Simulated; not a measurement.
# PtSe2 (Sudovikovite) (P-3m1): settings compared, part 2 of 2

The steps go on from the part before.

### 3 Phonons, PBEsol

Input file input.yaml:

```yaml
crystal:
  lattice:
    - [3.724, 0.0, 0.0]
    - [-1.862, 3.2250786037, 0.0]
    - [0.0, 0.0, 5.062]
  atoms:
    - { symbol: Pt, position: [0.0, 0.0, 0.0] }
    - { symbol: Se, position: [0.6666666667, 0.3333333333, 0.75] }
    - { symbol: Se, position: [0.3333333333, 0.6666666667, 0.25] }
hamiltonian:
  xc: pbesol
  pseudopotentials: { kind: paw }
kpoints:
  mp_grid: { grid: [7, 7, 5] }
scf:
  occupations: { method: fermi_dirac, width: 0.05 }
phonons:
  method: dfpt
```

Potentials or basis: built-in PAW.

The run is started by

```bash
> dft run input.yaml --threads 2 --pin off --max-ram 5120MiB --backend cpu --events-out ev --progress --plain --runs-dir out
```

Log:

```text
Warning: RAYON_NUM_THREADS=2 ignored (pool sized by the plan → 2); use --threads N
Engine: dft, aarch64-unknown-linux-gnu
Pseudopotentials: kind: paw
Pseudopotential: Pt, paw, valence charge 18, recommended cutoff 420 eV (normal), Pt.paw
Pseudopotential: Se, paw, valence charge 16, recommended cutoff 420 eV (normal), Se.paw
Functional definition: PBEsol
  exchange = pbesol_x
  correlation = pbesol_c
Crystal: 3 atoms, lattice volume = 60.796 Å³
Basis set: ecut = 420 eV, 1205 PW (Γ), exchange–correlation on 50×50×72 points (8 copies of the dense FFT grid, shifted against one another)
Bands: 30, of which v1, the nominal top of the filled ones, is band 25 counted from 1 (24 counted from 0)
Symmetry: 12 space group operations
k-points: 72 of 245 (irreducible under 2 space group operations, time reversal used)
Non-local potential: Pt, projectors of the file, l = 0: 3, l = 1: 2, l = 2: 2, l = 3: 1
Non-local potential: Se, projectors of the file, l = 0: 2, l = 1: 2, l = 2: 3, l = 3: 1
PAW form: soft (Blöchl's): semilocal exchange-correlation on the pseudo side does not see the compensation charge
PAW frozen core: Pt, regenerated for the run's functional, and the local potential with it (the file was generated under x = pbe(κ = 0.804, μ = 0.2195149727645171), c = pbe(β = 0.06672455060314922))
PAW frozen core: Se, regenerated for the run's functional, and the local potential with it (the file was generated under x = pbe(κ = 0.804, μ = 0.2195149727645171), c = pbe(β = 0.06672455060314922))
PAW one-centre angular grid: Pt, 590 points (default); XC on 64 Gauss nodes
PAW one-centre angular grid: Se, 590 points (default); XC on 64 Gauss nodes
Initial density: superposition of atomic densities (neutral atoms: chi_scale 0, normalization atom), corrected by the library's trained network
Initial wavefunctions: pseudopotential atomic-orbital guess
Functional: x = pbesol(κ = 0.804, μ = 0.12345679012345678), c = pbesol(β = 0.046)
SCF iter   1: F=—  HF=-23233.454864 eV  |F-HF|=—  |Δ(HF+E_count)|=         —  Δρ=3.12e-3  dr2=5.31e-3  ethr=1.77e-3  ⟨swp⟩=5.9  Hψ=8458  notcnv=0
preconditioner: auto → LDOS  [insulator: Δε(μ)=0.322 eV  Ē_g=10.132 eV  σ=0.050 eV  W_gap=0.72  n_scr=22 (ndim 8)  ℏωp=22.3 eV  f_vac=0.035  D(μ)=0.89/eV (n_scr^D=2)  ε∞_Penn≈5.9  β→1.0]
SCF iter   2: F=—  HF=-23233.456454 eV  |F-HF|=—  |Δ(HF+E_count)|=   1.59e-3  Δρ=1.86e-3  dr2=2.63e-3  ethr=1.06e-5  ⟨swp⟩=2.0  Hψ=4814  notcnv=0  defer=10
SCF iter   3: F=—  HF=-23233.455073 eV  |F-HF|=—  |Δ(HF+E_count)|=   1.38e-3  Δρ=3.35e-4  dr2=9.08e-5  ethr=5.26e-6  ⟨swp⟩=2.0  Hψ=4168  notcnv=0  defer=10
SCF iter   4: F=—  HF=-23233.455063 eV  |F-HF|=—  |Δ(HF+E_count)|=   1.01e-5  Δρ=8.89e-5  dr2=5.69e-6  ethr=1.82e-7  ⟨swp⟩=2.2  Hψ=3099  notcnv=0  defer=10
SCF iter   5: F=—  HF=-23233.455063 eV  |F-HF|=—  |Δ(HF+E_count)|=   4.28e-7  Δρ=1.66e-5  dr2=1.23e-7  ethr=1.14e-8  ⟨swp⟩=2.1  Hψ=3027  notcnv=0  defer=10
SCF iter   6: F=—  HF=-23233.455065 eV  |F-HF|=—  |Δ(HF+E_count)|=   1.72e-6  Δρ=5.56e-6  dr2=1.89e-8  ethr=2.47e-10  ⟨swp⟩=2.0  Hψ=3666  notcnv=0  defer=10
SCF iter   7: F=—  HF=-23233.455065 eV  |F-HF|=—  |Δ(HF+E_count)|=   8.11e-9  Δρ=1.38e-6  dr2=1.02e-9  ethr=3.79e-11  ⟨swp⟩=3.0  Hψ=3915  notcnv=0  defer=10
SCF iter   8: F=—  HF=-23233.455065 eV  |F-HF|=—  |Δ(HF+E_count)|=  6.88e-10  Δρ=2.32e-7  dr2=2.25e-11  ethr=2.04e-12  ⟨swp⟩=2.0  Hψ=2899  notcnv=0  defer=10
SCF iter   9: F=-23233.455065 eV  HF=-23233.455065 eV  |F-HF|=7.28e-12  |Δ(HF+E_count)|=  3.64e-11  Δρ=2.65e-8  dr2=3.03e-13  ethr=1.00e-12  ⟨swp⟩=5.5  Hψ=8975  notcnv=0
SCF 1 converged in 9 iterations: F = -23233.455065 eV  dr2 = 3.03e-13
DFPT response loops at Γ: preconditioner auto → Kerker (q_TF=auto, 2.641 Å⁻¹) (partly filled bands, converged f_vac=0.031); β = 1.00, the filter's whole step (`scf.mixing.beta` (0.50) is not read by the response loops under this deck's `scf.mixing.preconditioner`; to damp them name `kerker` or `kerker_dos`, under which they read `scf.mixing.beta`, and type it under 1.00, their step now; both keys bind the ground state too); Broyden in place of MSR1
SCF converged after 9 iterations
Free energy (F): -23233.455065 eV
Harris-Foulkes:  -23233.455065 eV  (|F-HF|=7.28e-12)
Internal energy: -23233.447912 eV  (E = F + TS)
E sigma→0 (E₀):  -23233.451488 eV
Entropy (-TS):   -0.007152 eV (-2.384 meV/atom)
Fermi energy:    13.173500 eV
--- Per-component energies (eV) ---
  E_band       = -966.491856
  E_kinetic    = 875.685032
  E_local      = -6799.568658  (includes V_loc(G=0)·N_el)
  E_nonlocal   = -980.863205
  E_hartree    = 3148.213251
  E_xc         = -467.692279
  E_vxc        = -499.554667  (∫ρ·V_xc dr)
  E_paw        = -13053.589570  (= ΣΔE_a)
  E_vpaw       = 141.384136  (= ΣTr[D̂ρ^β])
  E_aug_tail   = -0.001001  (compensation charges beyond the density's cutoff)
  E_ewald      = -5957.935364
  E_core_change = 2.303882  (= ΣΔE_core)
  E_smearing   = -0.007152  (= −TS)
  E_closure    = -0.000000  (closes the sum)
  Σ components = -23233.455065   (vs F -23233.455065, Δ=0.00e0)
--- Band table (eV; the first three rows and the last of 72) ---
  k-point 0: bands = ["-86.3994", "-40.6146", "-40.6146", "-40.5202", "-35.4175", "-35.4175", "-35.4150", "-35.4150", "-35.4049", "-35.4049", "-35.4001", "-35.4001", "-35.3965", "-35.3962", "-2.5726", "0.2714", "5.9332", "6.6629", "6.6629", "9.1444", "9.1444", "10.5889", "12.1012", "12.1012", "13.5736", "14.6322", "14.6322", "16.6625", "17.2605", "20.4062"]
  k-point 1: bands = ["-86.3994", "-40.6146", "-40.6146", "-40.5202", "-35.4174", "-35.4174", "-35.4151", "-35.4151", "-35.4046", "-35.4046", "-35.4005", "-35.4005", "-35.3965", "-35.3961", "-2.4260", "-0.0798", "6.4584", "6.6809", "6.6809", "9.1328", "9.1328", "10.5482", "11.9350", "11.9350", "12.7130", "14.9225", "14.9225", "16.9737", "18.1220", "20.2705"]
  k-point 2: bands = ["-86.3994", "-40.6146", "-40.6146", "-40.5202", "-35.4173", "-35.4173", "-35.4152", "-35.4152", "-35.4039", "-35.4039", "-35.4012", "-35.4012", "-35.3966", "-35.3961", "-2.0834", "-0.7058", "6.7105", "6.7105", "7.4778", "9.1158", "9.1158", "10.2975", "11.6022", "11.7027", "11.7027", "15.3989", "15.3989", "17.7045", "19.2503", "19.9581"]
  k-point 71: bands = ["-86.3992", "-40.6227", "-40.6179", "-40.5197", "-35.4172", "-35.4165", "-35.4157", "-35.4156", "-35.4042", "-35.4025", "-35.4023", "-35.4012", "-35.3961", "-35.3960", "-1.1104", "-0.4055", "6.5176", "7.0616", "7.4383", "8.1470", "8.4392", "9.7325", "9.9702", "10.7065", "11.4049", "14.1407", "14.9253", "18.1687", "19.6471", "20.4748"]
--- Phonons (Γ-DFPT): 4 representative perturbations + reference, on 72 of 245 k-points (Σ response iterations 12) ---
  k mesh reduced under 2 symmetry operations, with k and −k counted as one. Each operation leaves every solved perturbation unchanged. A smaller set is not used because it would not reduce the number of displacements times k-points to solve
  ASR residual: 3.336e-4 → 0.000e0 eV/Å²; symmetrization residual: 2.816e-5 eV/Å²
  ASR residual per site (eV/Å²): 3.34e-4 6.26e-5 6.26e-5
  Γ frequencies (cm⁻¹): 0.00 0.00 0.00 172.87 172.87 202.86 221.92 221.92 224.39
  non-analytic LO–TO correction: not included (Born effective charges unavailable; polar crystals: no LO–TO splitting at Γ)
```

Run time: 34 s. Hardware: 2 threads of Arm Neoverse V1, shared host; peak memory 0.69 GiB.

What came out:

```
Free energy                   : -23233.4551 eV
Band gap on the k mesh        : none (metal or under the smearing width)
Highest phonon frequency at Γ : 224 cm⁻¹
```

Levels at points of the mesh, in eV from the Fermi level:
| k point | band 22 | band 23 | band 24 | band 25 | band 26 | band 27 | band 28 | band 29 |
| --- | --- | --- | --- | --- | --- | --- | --- | --- |
| (0.00, 0.00, 0.00) | -2.58 | -1.07 | -1.07 | 0.40 | 1.46 | 1.46 | 3.49 | 4.09 |

Phonon frequencies in cm⁻¹ (negative: imaginary):
```
              q point                    frequencies
(0.000, 0.000, 0.000)  0 0 0 173 173 203 222 222 224
```

Caveat: the PAW data sets come from PBE, with cores solved anew for the run's functional, which leaves a small shift of forces and pressure. The run has no spin-orbit coupling, so splittings on Pt are missing.

### 4 Single point, revPBE+D3(BJ), 19.05 Å³/atom (volume scaled by 0.94)

Input file input.yaml:

```yaml
crystal:
  lattice:
    - [3.6479786689, 0.0, 0.0]
    - [-1.8239893344, 3.1592421997, 0.0]
    - [0.0, 0.0, 4.9586648823]
  atoms:
    - { symbol: Pt, position: [0.0, 0.0, 0.0] }
    - { symbol: Se, position: [0.6666666667, 0.3333333333, 0.75] }
    - { symbol: Se, position: [0.3333333333, 0.6666666667, 0.25] }
hamiltonian:
  xc: revpbe
  pseudopotentials: { kind: paw }
  dispersion: d3bj
kpoints:
  mp_grid: { grid: [8, 8, 5] }
scf:
  occupations: { method: fermi_dirac, width: 0.05 }
output:
  forces: true
  stress: true
  eigenvalues: true
```

The run is started by

```bash
> dft run input.yaml --threads 2 --pin off --max-ram 5120MiB --backend cpu --events-out ev --progress --plain --runs-dir out
```

Run time: 2.1 s. Hardware: 2 threads of Arm Neoverse V1, shared host; peak memory 0.36 GiB.

It converged, with:

| Property | Result |
| --- | --- |
| Free energy | -23483.1931 eV |
| Pressure | 11.2 GPa |
| Largest force | 1.576 eV/Å |
| Band gap on the k mesh | none (metal or under the smearing width) |

Caveat: pairwise dispersion overbinds metals, which lowers pressure and volume; the PAW data sets come from PBE, with cores solved anew for the run's functional, which leaves a small shift of forces and pressure; forces of over 1 eV/Å show positions far from the minimum, so gaps and moduli don't describe the material at rest.

### 5 Single point, revPBE+D3(BJ), 19.45 Å³/atom (volume scaled by 0.96)

Edit input.yaml of step 4 so:

```diff
@@ -2,5 +2,5 @@
   lattice:
-    - [3.6479786689, 0.0, 0.0]
-    - [-1.8239893344, 3.1592421997, 0.0]
-    - [0.0, 0.0, 4.9586648823]
+    - [3.6736695059, 0.0, 0.0]
+    - [-1.836834753, 3.1814911172, 0.0]
+    - [0.0, 0.0, 4.9935862081]
   atoms:
```

The run is started by

```bash
> dft run input.yaml --threads 2 --pin off --max-ram 5120MiB --backend cpu --events-out ev --progress --plain --runs-dir out
```

Run time: 2.1 s. Hardware: 2 threads of Arm Neoverse V1, shared host; peak memory 0.36 GiB.

The run converged. Its results:

```
Free energy            : -23483.2647 eV
Pressure               : 7.7 GPa
Largest force          : 1.254 eV/Å
Band gap on the k mesh : none (metal or under the smearing width)
```

Caveat: pairwise dispersion overbinds metals, which lowers pressure and volume; the PAW data sets come from PBE, with cores solved anew for the run's functional, which leaves a small shift of forces and pressure; forces of over 1 eV/Å show positions far from the minimum, so gaps and moduli don't describe the material at rest.

### 6 Single point, revPBE+D3(BJ), 19.86 Å³/atom (volume scaled by 0.98)

Edit input.yaml of step 5 so:

```diff
@@ -2,5 +2,5 @@
   lattice:
-    - [3.6736695059, 0.0, 0.0]
-    - [-1.836834753, 3.1814911172, 0.0]
-    - [0.0, 0.0, 4.9935862081]
+    - [3.6990059583, 0.0, 0.0]
+    - [-1.8495029792, 3.2034331287, 0.0]
+    - [0.0, 0.0, 5.028025822]
   atoms:
@@ -21 +21,5 @@
   eigenvalues: true
+  write_density: true
+  write_potential: true
+  elf: true
+  volumetric_format: npy
```

Potentials or basis: built-in PAW.

The run is started by

```bash
> dft run input.yaml --threads 2 --pin off --max-ram 5120MiB --backend cpu --events-out ev --progress --plain --runs-dir out
```

It took 2.7 s on 2 threads of Arm Neoverse V1, shared host; peak memory 0.37 GiB.

Results (log left out):

| Property | Result |
| --- | --- |
| Free energy | -23483.3107 eV |
| Pressure | 4.5 GPa |
| Largest force | 0.960 eV/Å |
| Band gap on the k mesh | none (metal or under the smearing width) |

Caveat: pairwise dispersion overbinds metals, which lowers pressure and volume; the PAW data sets come from PBE, with cores solved anew for the run's functional, which leaves a small shift of forces and pressure.

### 7 Single point, revPBE+D3(BJ), 20.27 Å³/atom

Edit input.yaml of step 6 so:

```diff
@@ -2,5 +2,5 @@
   lattice:
-    - [3.6990059583, 0.0, 0.0]
-    - [-1.8495029792, 3.2034331287, 0.0]
-    - [0.0, 0.0, 5.028025822]
+    - [3.724, 0.0, 0.0]
+    - [-1.862, 3.2250786037, 0.0]
+    - [0.0, 0.0, 5.062]
   atoms:
```

The run is started by

```bash
> dft run input.yaml --threads 2 --pin off --max-ram 5120MiB --backend cpu --events-out ev --progress --plain --runs-dir out
```

It took 2.7 s on 2 threads of Arm Neoverse V1, shared host; peak memory 0.37 GiB.

Results (log left out):

* Free energy: -23483.3340 eV
* Pressure: 1.7 GPa
* Largest force: 0.689 eV/Å
* Band gap on the k mesh: none (metal or under the smearing width)

Caveat: pairwise dispersion overbinds metals, which lowers pressure and volume; the PAW data sets come from PBE, with cores solved anew for the run's functional, which leaves a small shift of forces and pressure.

### 8 Single point, revPBE+D3(BJ), 20.67 Å³/atom (volume scaled by 1.02)

Edit input.yaml of step 7 so:

```diff
@@ -2,5 +2,5 @@
   lattice:
-    - [3.724, 0.0, 0.0]
-    - [-1.862, 3.2250786037, 0.0]
-    - [0.0, 0.0, 5.062]
+    - [3.7486629704, 0.0, 0.0]
+    - [-1.8743314852, 3.2464373626, 0.0]
+    - [0.0, 0.0, 5.0955241558]
   atoms:
```

The run is started by

```bash
> dft run input.yaml --threads 2 --pin off --max-ram 5120MiB --backend cpu --events-out ev --progress --plain --runs-dir out
```

It took 2.8 s on 2 threads of Arm Neoverse V1, shared host; peak memory 0.38 GiB.

The run converged. Its results:

```
Free energy            : -23483.3370 eV
Pressure               : -0.8 GPa
Largest force          : 0.441 eV/Å
Band gap on the k mesh : none (metal or under the smearing width)
```

Caveat: pairwise dispersion overbinds metals, which lowers pressure and volume; the PAW data sets come from PBE, with cores solved anew for the run's functional, which leaves a small shift of forces and pressure.

### 9 Single point, revPBE+D3(BJ), 21.08 Å³/atom (volume scaled by 1.04)

Edit input.yaml of step 8 so:

```diff
@@ -2,5 +2,5 @@
   lattice:
-    - [3.7486629704, 0.0, 0.0]
-    - [-1.8743314852, 3.2464373626, 0.0]
-    - [0.0, 0.0, 5.0955241558]
+    - [3.7730056198, 0.0, 0.0]
+    - [-1.8865028099, 3.2675187154, 0.0]
+    - [0.0, 0.0, 5.1286129021]
   atoms:
```

Potentials or basis: built-in PAW.

The run is started by

```bash
> dft run input.yaml --threads 2 --pin off --max-ram 5120MiB --backend cpu --events-out ev --progress --plain --runs-dir out
```

Wall time 3.4 s (2 threads of Arm Neoverse V1, shared host); peak memory 0.38 GiB.

Results (log left out):

```
Free energy            : -23483.3219 eV
Pressure               : -3.1 GPa
Largest force          : 0.213 eV/Å
Band gap on the k mesh : none (metal or under the smearing width)
```

Caveat: pairwise dispersion overbinds metals, which lowers pressure and volume; the PAW data sets come from PBE, with cores solved anew for the run's functional, which leaves a small shift of forces and pressure.

### 10 Single point, revPBE+D3(BJ), 21.48 Å³/atom (volume scaled by 1.06)

Edit input.yaml of step 9 so:

```diff
@@ -2,5 +2,5 @@
   lattice:
-    - [3.7730056198, 0.0, 0.0]
-    - [-1.8865028099, 3.2675187154, 0.0]
-    - [0.0, 0.0, 5.1286129021]
+    - [3.7970381507, 0.0, 0.0]
+    - [-1.8985190754, 3.2883314977, 0.0]
+    - [0.0, 0.0, 5.1612801071]
   atoms:
```

The run is started by

```bash
> dft run input.yaml --threads 2 --pin off --max-ram 5120MiB --backend cpu --events-out ev --progress --plain --runs-dir out
```

Wall time 3.4 s (2 threads of Arm Neoverse V1, shared host); peak memory 0.38 GiB.

It converged, with:

```
Free energy            : -23483.2908 eV
Pressure               : -5.1 GPa
Largest force          : 0.004 eV/Å
Band gap on the k mesh : none (metal or under the smearing width)
```

Caveat: pairwise dispersion overbinds metals, which lowers pressure and volume; the PAW data sets come from PBE, with cores solved anew for the run's functional, which leaves a small shift of forces and pressure.

### 11 Equation of state, revPBE+D3(BJ)

This step only gathers the single runs of the series.

Results:

* Equilibrium volume: 20.53 Å³/atom
* Bulk modulus at fixed shape and positions: 125 GPa
* Pressure derivative of the bulk modulus: 4.9

Energy against volume, from the lowest point:
```tsv
volume (Å³/atom)	energy (meV/atom)
19.049	47.94
19.455	24.08
19.860	8.74
20.265	0.99
20.671	0.00
21.076	5.02
21.481	15.40
```

Caveat: the potentials were made for another functional, which shifts forces and pressure; the cell was scaled at fixed shape and fractional positions, which overstates the stiffness of a crystal with free parameters, most of all of layers and chains. The run has no spin-orbit coupling, so splittings on Pt are missing.

### 12 Summary

| task | level | spin | k mesh | points for each segment of the path | gap on the mesh (eV) |
| --- | --- | --- | --- | --- | --- |
| band structure | PBE | SOC, no magnetisation | 8 × 8 × 5 | 14 | none |
| phonons | PBEsol | off | 7 × 7 × 5 | - | none |
| equation of state | revPBE+D3(BJ) | off | 8 × 8 × 5 | - | - |

Alike in all rows: potentials or basis built-in PAW; cell as given; cutoff (eV) 420; smearing fermi-dirac 0.05 eV.

Caveats: the PAW data sets come from PBE, with cores solved anew for the run's functional, which leaves a small shift of forces and pressure (some runs); the potentials were made for another functional, which shifts forces and pressure (some runs); the cell was scaled at fixed shape and fractional positions, which overstates the stiffness of a crystal with free parameters, most of all of layers and chains (some runs).

Total energies depend on the potentials used, so only differences within one code and one set of settings carry meaning.
